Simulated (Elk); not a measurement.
# BAs (F-43m) in Elk: further runs

The runs below take BAs through equation of state, with PBEsol.

All numbers are computed with Elk 11.2.3 (patched build); they aren't measurements. Logs are shortened: lines on timing, memory, paths and dates and some standing lists are left out, and cuts for length are marked.

**The experiment to reproduce.**

From “Basic Physical Properties of Cubic Boron Arsenide”, 2019, arxiv:1911.11281, for a bulk crystal of BAs: bulk modulus 148 GPa.

The results are compared with them further down.

## Step 1: Starting point

The structure is cubic, space group F-43m (No. 216). Conventional cell: a = 4.777 Å, b = 4.777 Å, c = 4.777 Å, α = 90.00°, β = 90.00°, γ = 90.00°. As (site symmetry -43m) has 4 B at 2.07 Å as nearest neighbours. Around B (site symmetry -43m) lie 4 As at 2.07 Å.

## Step 2: Equation of state, PBEsol, 12.81 Å³/atom (volume scaled by 0.94)

Contents of elk.in:

```
tasks
  0

xctype
  22

rgkmax
  10.0

gmaxvr
  20.0

lmaxapw
  10

lmaxo
  8

nrmtscf
  1.5

nxlo
  2

lorbcnd
  .true.

nempty
  8

epspot
  1e-06

epsengy
  1e-05

maxscl
  120

stype
  3

swidth
  0.001837466

tforce
  .true.

sppath
  './'

avec
  0.00000000000 4.42147048757 4.42147048757
  4.42147048757 0.00000000000 4.42147048757
  4.42147048757 4.42147048757 0.00000000000

atoms
  2
  'As.in'
  1
  0.7500000000 0.7500000000 0.7500000000   0.000 0.000 0.000
  'B.in'
  1
  0.0000000000 0.0000000000 0.0000000000   0.000 0.000 0.000

ngridk
  10 10 10
```

Contents of As.in:

```
 'As'                                       : spsymb
 'arsenic'                                  : spname
  -33.0000                                  : spzn
   136573.7220                              : spmass
  0.348155E-06    2.0800    44.7786    500    : rminsp, rmt, rmaxsp, nrmt
  12                                        : nstsp
   1   0   1   2.00000  T                   : nsp, lsp, ksp, occsp, spcore
   2   0   1   2.00000  T
   2   1   1   2.00000  T
   2   1   2   4.00000  T
   3   0   1   2.00000  T
   3   1   1   2.00000  T
   3   1   2   4.00000  T
   3   2   2   4.00000  F
   3   2   3   6.00000  F
   4   0   1   2.00000  F
   4   1   1   1.00000  F
   4   1   2   2.00000  F
   1                                        : apword
    0.1500   0  F                           : apwe0, apwdm, apwve
   0                                        : nlx
   5                                        : nlorb
   0   2                                    : lorbl, lorbord
    0.1500   0  F                           : lorbe0, lorbdm, lorbve
    0.1500   1  F
   1   2                                    : lorbl, lorbord
    0.1500   0  F                           : lorbe0, lorbdm, lorbve
    0.1500   1  F
   2   2                                    : lorbl, lorbord
    0.1500   0  F                           : lorbe0, lorbdm, lorbve
    0.1500   1  F
   2   2                                    : lorbl, lorbord
    0.1500   0  F                           : lorbe0, lorbdm, lorbve
   -1.4917   0  T
   0   2                                    : lorbl, lorbord
    0.1500   0  F                           : lorbe0, lorbdm, lorbve
   -0.5401   0  T
```

Contents of B.in:

```
 'B'                                        : spsymb
 'boron'                                    : spname
  -5.00000                                  : spzn
   19707.24742                              : spmass
  0.894427E-06    1.5600    45.4840    300    : rminsp, rmt, rmaxsp, nrmt
   3                                        : nstsp
   1   0   1   2.00000  T                   : nsp, lsp, ksp, occsp, spcore
   2   0   1   2.00000  F
   2   1   1   1.00000  F
   1                                        : apword
    0.1500   0  F                           : apwe0, apwdm, apwve
   0                                        : nlx
   2                                        : nlorb
   0   2                                    : lorbl, lorbord
    0.1500   0  F                           : lorbe0, lorbdm, lorbve
    0.1500   1  F
   1   2                                    : lorbl, lorbord
    0.1500   0  F                           : lorbe0, lorbdm, lorbve
    0.1500   1  F
```

Potentials or basis: APW+lo converged.

Started as:

```
> OMP_NUM_THREADS=2 elk
```

INFO.OUT:

```text
┌─────────────────────────┐
│ Elk code version 11.2.3 │
└─────────────────────────┘

All units are atomic (Hartree, Bohr, etc.)

┌─────────────────────────────────────────────────┐
│ Ground-state run starting from atomic densities │
└─────────────────────────────────────────────────┘

Lattice vectors :
   0.000000000       4.421470488       4.421470488
   4.421470488       0.000000000       4.421470488
   4.421470488       4.421470488       0.000000000

Reciprocal lattice vectors :
 -0.7105311824      0.7105311824      0.7105311824
  0.7105311824     -0.7105311824      0.7105311824
  0.7105311824      0.7105311824     -0.7105311824

Unit cell volume      :    172.8742016
Brillouin zone volume :    1.434859633

Muffin-tin inner radius fraction :   0.1000000000E-01

Nuclei treated as point charges

Species : 1 (As)
 parameters loaded from : As.in
 name : arsenic
 nuclear charge    :   -33.00000000
 electronic charge :    33.00000000
 atomic mass :    136573.7220
 muffin-tin radius :    2.080000000
 number of radial points in muffin-tin :    749
 inner part over the whole radius :   0.9825627383E-02
 number on inner part of muffin-tin    :    533
 approximate nuclear radius :   0.7712558785E-04
 number of mesh points to nuclear radius :    272
 atomic positions (lattice), magnetic fields (Cartesian) :
  1 :   0.00000000  0.00000000  0.00000000    0.00000000  0.00000000  0.00000000

Species : 2 (B)
 parameters loaded from : B.in
 name : boron
 nuclear charge    :   -5.000000000
 electronic charge :    5.000000000
 atomic mass :    19707.24742
 muffin-tin radius :    1.560000000
 number of radial points in muffin-tin :    449
 inner part over the whole radius :   0.9873652221E-02
 number on inner part of muffin-tin    :    309
 approximate nuclear radius :   0.4534157419E-04
 number of mesh points to nuclear radius :    132
 atomic positions (lattice), magnetic fields (Cartesian) :
  1 :   0.25000000  0.25000000  0.25000000    0.00000000  0.00000000  0.00000000

Total number of atoms per unit cell :    2
Total muffin-tin volume :    53.59694459
 ratio of muffin-tin to unit cell volume :   0.3100343725

Spin treatment :
 spin-unpolarised

Number of Bravais lattice symmetries :   48
Number of crystal symmetries         :   24
Crystal has no inversion symmetry
Complex Hermitian eigensolver will be used

k-point grid :     10    10    10
k-point offset :    0.000000000       0.000000000       0.000000000
k-point set is reduced with full crystal symmetry group
Total number of k-points :       73

Muffin-tin radius times maximum |G+k| :    10.00000000
 using average radius
Maximum |G+k| for APW functions       :    5.494505495
Maximum (1/2)|G+k|²                   :    15.09479531
Maximum |G| for potential and density :    20.00000000
Constant for pseudocharge density :   10
 order of it for each species :   17  17
 order of it for pair densities of each species (exact exchange by exxq0 0: 19) :   17  15
Radial integration step length :    1

G-vector grid sizes :     40    40    40
Number of G-vectors :    23409

Maximum angular momentum used for
 APW functions            :   10
 outer part of muffin-tin :    8
 inner part of muffin-tin :    2

Total nuclear charge    :   -38.00000000
Total core charge       :    20.00000000
Total valence charge    :    18.00000000
Total excess charge     :    0.000000000
Total electronic charge :    38.00000000

Effective Wigner radius, rₛ :    1.027904247

Number of empty states         :     16
Total number of valence states :     26
Total number of core states    :     20

Conduction state local-orbitals added automatically
Third-order local-orbitals added for an l without core states : F
Total number of local-orbitals :    209

Exchange-correlation functional :     22     0     0
 PBEsol, Phys. Rev. Lett. 100, 136406 (2008)
 gradient requirement :    1
 generalised gradient approximation (GGA)

Smearing type :    3
[... 16 lines left out ...]

Energies :
 Fermi                       :     0.22221396637857
 sum of occupied eigenvalues :     -1315.8406642240
 electron kinetic            :      2333.5124889495
 core electron kinetic       :      2149.6294166224
 Coulomb                     :     -4531.9172733236
 Coulomb potential           :     -3535.3401090472
 nuclear-nuclear             :     -303.75500841448
 electron-nuclear            :     -4926.3750254636
 Madelung                    :     -2764.2472188000
 xc potential                :     -114.01304412627
 exchange                    :     -84.199595595215
 correlation                 :     -2.0522073901212
 electron entropic           :    -0.52443428938320E-11
 total energy                :     -2284.6565873595

Density of states at Fermi energy :   0.8034459241E-07
 (states/Hartree/unit cell)

Estimated indirect band gap :   0.6938160601E-01
 from k-point 1 to k-point 35
Estimated direct band gap   :   0.1535258009
 at k-point 1

Charges :
 core                        :    20.00000000
 valence                     :    18.00000000
 interstitial                :    3.687687488
 muffin-tins (core leakage)
  species : 1 (As)
   atom 1                    :    30.58386514     (  0.1055676259E-02)
  species : 2 (B)
   atom 1                    :    3.728447367     (  0.3682189068E-03)
 total in muffin-tins        :    34.31231251
 total calculated charge     :    37.99864046
 total charge                :    38.00000000
 error                       :   0.1359535364E-02

┌─────────────────┐
│ Loop number : 2 │
└─────────────────┘

Energies :
 Fermi                       :     0.22366425427392
 sum of occupied eigenvalues :     -1315.8286855744
 electron kinetic            :      2332.9915336095
 core electron kinetic       :      2149.2943532236
 Coulomb                     :     -4531.9504296948
 Coulomb potential           :     -3535.3143040506
 nuclear-nuclear             :     -303.75500841448
 electron-nuclear            :     -4926.4662105692
 Madelung                    :     -2764.2932776696
 xc potential                :     -113.50591513341
 exchange                    :     -84.200659950804
 correlation                 :     -2.0523042060859
 electron entropic           :    -0.57232717572156E-11
 total energy                :     -2285.2118602422

Density of states at Fermi energy :   0.8783275609E-07
 (states/Hartree/unit cell)

Estimated indirect band gap :   0.6881533757E-01
 from k-point 1 to k-point 35
Estimated direct band gap   :   0.1528701907
 at k-point 1

Charges :
 core                        :    20.00000000
 valence                     :    18.00000000
 interstitial                :    3.688643723
 muffin-tins (core leakage)
  species : 1 (As)
   atom 1                    :    30.58860172     (  0.1054872780E-02)
  species : 2 (B)
   atom 1                    :    3.722754558     (  0.3684793696E-03)
 total in muffin-tins        :    34.31135628
 total calculated charge     :    37.99864051
 total charge                :    38.00000000
 error                       :   0.1359486054E-02

RMS change in Kohn-Sham potential (target) :    3.089878081     (  0.1000000000E-05)
Absolute change in total energy (target)   :   0.5552728828     (  0.1000000000E-04)

[... 12 loops left out; their totals and residuals stand in TOTENERGY.OUT and RMSDVS.OUT ...]

┌──────────────────┐
│ Loop number : 15 │
└──────────────────┘

Energies :
 Fermi                       :     0.34442207130546
 sum of occupied eigenvalues :     -1312.4567324901
 electron kinetic            :      2334.8282988345
 core electron kinetic       :      2149.6545407759
 Coulomb                     :     -4532.8031625054
 Coulomb potential           :     -3534.1571674725
 nuclear-nuclear             :     -303.75500841448
 electron-nuclear            :     -4929.2599150406
 Madelung                    :     -2765.7245787691
 xc potential                :     -113.12786385210
 exchange                    :     -84.214036788517
 correlation                 :     -2.0571180900764
 electron entropic           :    -0.12714202837364E-07
 total energy                :     -2284.2460185622

Density of states at Fermi energy :   0.3319728488E-03
 (states/Hartree/unit cell)

Estimated indirect band gap :   0.3766636824E-01
 from k-point 1 to k-point 35
Estimated direct band gap   :   0.1222399556
 at k-point 1

Charges :
 core                        :    20.00000000
 valence                     :    18.00000000
 interstitial                :    3.764414371
 muffin-tins (core leakage)
  species : 1 (As)
   atom 1                    :    30.78058195     (  0.1023280957E-02)
  species : 2 (B)
   atom 1                    :    3.455003678     (  0.3727155809E-03)
 total in muffin-tins        :    34.23558563
 total calculated charge     :    37.99863792
 total charge                :    38.00000000
 error                       :   0.1362076491E-02

RMS change in Kohn-Sham potential (target) :   0.8637602549E-07 (  0.1000000000E-05)
Absolute change in total energy (target)   :   0.4159112450E-05 (  0.1000000000E-04)

Convergence targets achieved

┌──────────────────┐
│ Loop number : 16 │
└──────────────────┘

Energies :
 Fermi                       :     0.34442208651236
 sum of occupied eigenvalues :     -1312.4567318791
 electron kinetic            :      2334.8282987979
 core electron kinetic       :      2149.6545409045
 Coulomb                     :     -4532.8031626447
 Coulomb potential           :     -3534.1571677586
 nuclear-nuclear             :     -303.75500841448
 electron-nuclear            :     -4929.2599150335
 Madelung                    :     -2765.7245787655
 xc potential                :     -113.12786291836
 exchange                    :     -84.214036784017
 correlation                 :     -2.0571180905310
 electron entropic           :    -0.12714217315684E-07
 total energy                :     -2284.2460187341

Density of states at Fermi energy :   0.3319732634E-03
 (states/Hartree/unit cell)

Estimated indirect band gap :   0.3766636365E-01
 from k-point 1 to k-point 35
Estimated direct band gap   :   0.1222399512
 at k-point 1

Charges :
 core                        :    20.00000000
 valence                     :    18.00000000
 interstitial                :    3.764414411
 muffin-tins (core leakage)
  species : 1 (As)
   atom 1                    :    30.78058192     (  0.1023280956E-02)
  species : 2 (B)
   atom 1                    :    3.455003665     (  0.3727155698E-03)
 total in muffin-tins        :    34.23558559
 total calculated charge     :    37.99863792
 total charge                :    38.00000000
 error                       :   0.1362076490E-02

┌──────────────────────────────┐
│ Self-consistent loop stopped │
└──────────────────────────────┘

Warning : core states of species 1 leak from the muffin-tin :   0.1023280956E-02

Warning : core states of species 2 leak from the muffin-tin :   0.3727155698E-03

Wrote STATE.OUT

Warning : forces can be off the total's slope at a low rgkmax or by a GGA

Forces :
 species :    1 (As)
  atom :    1
   Hellmann-Feynman          :     0.00000000   -0.00000000    0.00000000
   IBS                       :    -0.00000000    0.00000000   -0.00000000
   total force               :    -0.00000000   -0.00000000    0.00000000
   total magnitude           :     0.00000000
 species :    2 (B)
  atom :    1
   Hellmann-Feynman          :     0.00000000    0.00000000    0.00000000
   IBS                       :     0.00000000   -0.00000000   -0.00000000
   total force               :     0.00000000    0.00000000    0.00000000
   total magnitude           :     0.00000000
```

Wall time 3.9 min (2 threads of Arm Neoverse V1, shared host); peak memory 0.19 GiB.

What came out:

| Item | Value |
| --- | --- |
| Free energy | -62157.5007 eV |
| Band gap on the k mesh | 1.02 eV, indirect (least direct gap 3.33 eV) |

Caveat: some core charge leaks from the spheres.

## Step 3: Equation of state, PBEsol, 13.08 Å³/atom (volume scaled by 0.96)

Changes to elk.in since step 2:

```diff
@@ -52,5 +52,5 @@
 avec
-  0.00000000000 4.42147048757 4.42147048757
-  4.42147048757 0.00000000000 4.42147048757
-  4.42147048757 4.42147048757 0.00000000000
+  0.00000000000 4.45260862950 4.45260862950
+  4.45260862950 0.00000000000 4.45260862950
+  4.45260862950 4.45260862950 0.00000000000
```

As.in is that of step 2.

B.in is that of step 2.

Potentials or basis: APW+lo converged.

Started as:

```
> OMP_NUM_THREADS=2 elk
```

Wall time 4.1 min (2 threads of Arm Neoverse V1, shared host); peak memory 0.2 GiB.

The run converged. Its results:

* Free energy: -62157.5246 eV
* Band gap on the k mesh: 1.05 eV, indirect (least direct gap 3.30 eV)

Caveat: some core charge leaks from the spheres.

## Step 4: Equation of state, PBEsol, 13.35 Å³/atom (volume scaled by 0.98)

Changes to elk.in since step 3:

```diff
@@ -52,5 +52,5 @@
 avec
-  0.00000000000 4.45260862950 4.45260862950
-  4.45260862950 0.00000000000 4.45260862950
-  4.45260862950 4.45260862950 0.00000000000
+  0.00000000000 4.48331724556 4.48331724556
+  4.48331724556 0.00000000000 4.48331724556
+  4.48331724556 4.48331724556 0.00000000000
```

As.in is that of step 3.

B.in is that of step 3.

Started as:

```
> OMP_NUM_THREADS=2 elk
```

Run time: 4.2 min. Hardware: 2 threads of Arm Neoverse V1, shared host; peak memory 0.2 GiB.

It converged, with:

| Item | Value |
| --- | --- |
| Free energy | -62157.5371 eV |
| Band gap on the k mesh | 1.07 eV, indirect (least direct gap 3.27 eV) |

Caveat: some core charge leaks from the spheres.

## Step 5: Equation of state, PBEsol, 13.63 Å³/atom

Changes to elk.in since step 4:

```diff
@@ -52,5 +52,5 @@
 avec
-  0.00000000000 4.48331724556 4.48331724556
-  4.48331724556 0.00000000000 4.48331724556
-  4.48331724556 4.48331724556 0.00000000000
+  0.00000000000 4.51361084867 4.51361084867
+  4.51361084867 0.00000000000 4.51361084867
+  4.51361084867 4.51361084867 0.00000000000
```

As.in is that of step 4.

B.in is that of step 4.

Started as:

```
> OMP_NUM_THREADS=2 elk
```

It took 4.3 min on 2 threads of Arm Neoverse V1, shared host; peak memory 0.2 GiB.

Results (log left out):

| Quantity | Value |
| --- | --- |
| Free energy | -62157.5393 eV |
| Band gap on the k mesh | 1.09 eV, indirect (least direct gap 3.25 eV) |

Caveat: some core charge leaks from the spheres.

## Step 6: Equation of state, PBEsol, 13.90 Å³/atom (volume scaled by 1.02)

Changes to elk.in since step 5:

```diff
@@ -52,5 +52,5 @@
 avec
-  0.00000000000 4.51361084867 4.51361084867
-  4.51361084867 0.00000000000 4.51361084867
-  4.51361084867 4.51361084867 0.00000000000
+  0.00000000000 4.54350318242 4.54350318242
+  4.54350318242 0.00000000000 4.54350318242
+  4.54350318242 4.54350318242 0.00000000000
```

As.in is that of step 5.

B.in is that of step 5.

Potentials or basis: APW+lo converged.

Started as:

```
> OMP_NUM_THREADS=2 elk
```

Wall time 4.4 min (2 threads of Arm Neoverse V1, shared host); peak memory 0.2 GiB.

Results (log left out):

| Quantity | Value |
| --- | --- |
| Free energy | -62157.5321 eV |
| Band gap on the k mesh | 1.11 eV, indirect (least direct gap 3.22 eV) |

Caveat: some core charge leaks from the spheres.

## Step 7: Equation of state, PBEsol, 14.17 Å³/atom (volume scaled by 1.04)

Changes to elk.in since step 6:

```diff
@@ -52,5 +52,5 @@
 avec
-  0.00000000000 4.54350318242 4.54350318242
-  4.54350318242 0.00000000000 4.54350318242
-  4.54350318242 4.54350318242 0.00000000000
+  0.00000000000 4.57300727647 4.57300727647
+  4.57300727647 0.00000000000 4.57300727647
+  4.57300727647 4.57300727647 0.00000000000
```

As.in is that of step 6.

B.in is that of step 6.

Started as:

```
> OMP_NUM_THREADS=2 elk
```

Run time: 4.7 min. Hardware: 2 threads of Arm Neoverse V1, shared host; peak memory 0.2 GiB.

Results (log left out):

* Free energy: -62157.5164 eV
* Band gap on the k mesh: 1.12 eV, indirect (least direct gap 3.20 eV)

Caveat: some core charge leaks from the spheres.

## Step 8: Equation of state, PBEsol, 14.44 Å³/atom (volume scaled by 1.06)

Changes to elk.in since step 7:

```diff
@@ -52,5 +52,5 @@
 avec
-  0.00000000000 4.57300727647 4.57300727647
-  4.57300727647 0.00000000000 4.57300727647
-  4.57300727647 4.57300727647 0.00000000000
+  0.00000000000 4.60213549681 4.60213549681
+  4.60213549681 0.00000000000 4.60213549681
+  4.60213549681 4.60213549681 0.00000000000
```

As.in is that of step 7.

B.in is that of step 7.

Started as:

```
> OMP_NUM_THREADS=2 elk
```

Run time: 4.9 min. Hardware: 2 threads of Arm Neoverse V1, shared host; peak memory 0.2 GiB.

Results (log left out):

- Free energy: -62157.4932 eV
- Band gap on the k mesh: 1.14 eV, indirect (least direct gap 3.18 eV)

Caveat: some core charge leaks from the spheres.

## Step 9: Equation of state, PBEsol

Potentials or basis: APW+lo converged.

No new run: the results of the series are fitted here.

What came out:

```yaml
Equilibrium_volume: 13.55 Å³/atom
Bulk_modulus: 140 GPa
Pressure_derivative_of_the_bulk_modulus: 4.1
```

Energy against volume, from the lowest point:
```
volume (Å³/atom)  energy (meV/atom)
          12.809              19.29
          13.081               7.32
          13.354               1.07
          13.626               0.00
          13.899               3.60
          14.171              11.42
          14.444              23.04
```

## Step 10: Comparison with measurements

Step 9. Measured bulk modulus of BAs: 148 GPa (quoted in “Basic Physical Properties of Cubic Boron Arsenide”, 2019, arxiv:1911.11281). This calculation gives 140 GPa (-5.2 %). The fit is for a static lattice scaled at fixed shape and fixed fractional positions.
